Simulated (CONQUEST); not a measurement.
# ZnSnAs2 in CONQUEST: convergence with k mesh

Input of the first run (k mesh 1 × 1 × 1); the others differ in this setting and in those tied to it:

Contents of Conquest_input:

```
IO.Title ZnSnAs2
IO.Coordinates coords.dat
IO.FractionalAtomicCoords T
IO.Iprint 2
IO.Iprint_init 1
General.NumberOfSpecies 3
General.PseudopotentialType hamann
AtomMove.TypeOfRun static
AtomMove.FullStress T
Grid.GridCutoff 120
DM.SolutionMethod diagon
Diag.MPMesh T
Diag.GammaCentred T
Diag.MPMeshX 1
Diag.MPMeshY 1
Diag.MPMeshZ 1
Diag.kT 0.00183747
minE.SCTolerance 1e-6
SC.MaxIters 100
IO.AtomChargeOutput T
%block ChemicalSpeciesLabel
1 118.710 Sn
2 74.920 As
3 65.390 Zn
%endblock
```

File coords.dat:

```
   11.0567875552     0.0000000000     0.0000000000
    0.0000000000    11.0567875552     0.0000000000
    0.0000000000     0.0000000000    22.1135751104
16
  0.0008175000   0.5020445000   0.7505485000 1 T T T
  0.5008175000   0.0020445000   0.2505485000 1 T T T
  0.0011145000   0.9990945000   0.4995275000 1 T T T
  0.5011145000   0.4990945000   0.9995275000 1 T T T
  0.2492435000   0.7354685000   0.3752015000 2 T T T
  0.7492435000   0.2354685000   0.8752015000 2 T T T
  0.2646275000   0.2482065000   0.6230285000 2 T T T
  0.7646275000   0.7482065000   0.1230285000 2 T T T
  0.2484555000   0.7612615000   0.8751725000 2 T T T
  0.7484555000   0.2612615000   0.3751725000 2 T T T
  0.2350540000   0.2497980000   0.1244000000 2 T T T
  0.7350540000   0.7497980000   0.6244000000 2 T T T
  0.4963550000   0.0014560000   0.7504900000 3 T T T
  0.9963550000   0.5014560000   0.2504900000 3 T T T
  0.4984630000   0.4975130000   0.4988790000 3 T T T
  0.9984630000   0.9975130000   0.9988790000 3 T T T
```

Potentials or basis: PseudoDojo NC LDA, SZP, grid cutoff 120 Ha.

Launch:

```sh
$ OMP_NUM_THREADS=1 Conquest
```

The cell isn't the ideal one: atoms moved at random.

Hardware: 1 thread of INTEL(R) XEON(R) PLATINUM 8581C CPU @ 2.10GHz (Emerald Rapids) (shared host).

The values tried are 1 × 1 × 1, 2 × 2 × 1, 3 × 3 × 2, 4 × 4 × 2, 5 × 5 × 3, 6 × 6 × 3, 7 × 7 × 4, loosest first. From which on does the energy stay within 1 meV/atom of the tightest run that finished?

From 5 × 5 × 3 on.

```tsv
k mesh	energy less the tightest run, at zero smearing (meV/atom)	pressure (GPa)	largest force (eV/Å)	gap on the mesh (eV)	SCF cycles	CPU time (s)	peak memory (GiB)
1 × 1 × 1	391.77	5.09	-	0.112	8	61	2.1
2 × 2 × 1	94.52	2.22	1.059	0.116	7	64	2.1
3 × 3 × 2	6.17	1.62	1.131	0.136	7	68	2.1
4 × 4 × 2	3.35	1.60	1.135	0.135	7	77	2.1
5 × 5 × 3	0.46	1.60	1.141	0.137	7	86	2.1
6 × 6 × 3	0.28	1.60	1.142	0.137	7	110	2.1
7 × 7 × 4	0.00	1.60	1.142	0.137	7	160	2.1
```

Against the tightest run, the pressure stays within 0.1 GPa from 3 × 3 × 2 on; the largest force stays within 0.005 eV/Å from 5 × 5 × 3 on; the gap on the mesh stays within 0.01 eV from 3 × 3 × 2 on. Meshes of other sizes hit other points, so gaps and Fermi surfaces needn't settle smoothly. The tightest run that finished is the yardstick and may itself not be fully converged.

Caveat, for the tightest run too: the atomic basis is small; spin-orbit coupling is left out, which moves the levels of the heavy elements; an odd mesh through Γ misses points on the zone boundary, where band edges often lie; the basis of atomic orbitals isn't converged, which shifts pressures, moduli and gaps.
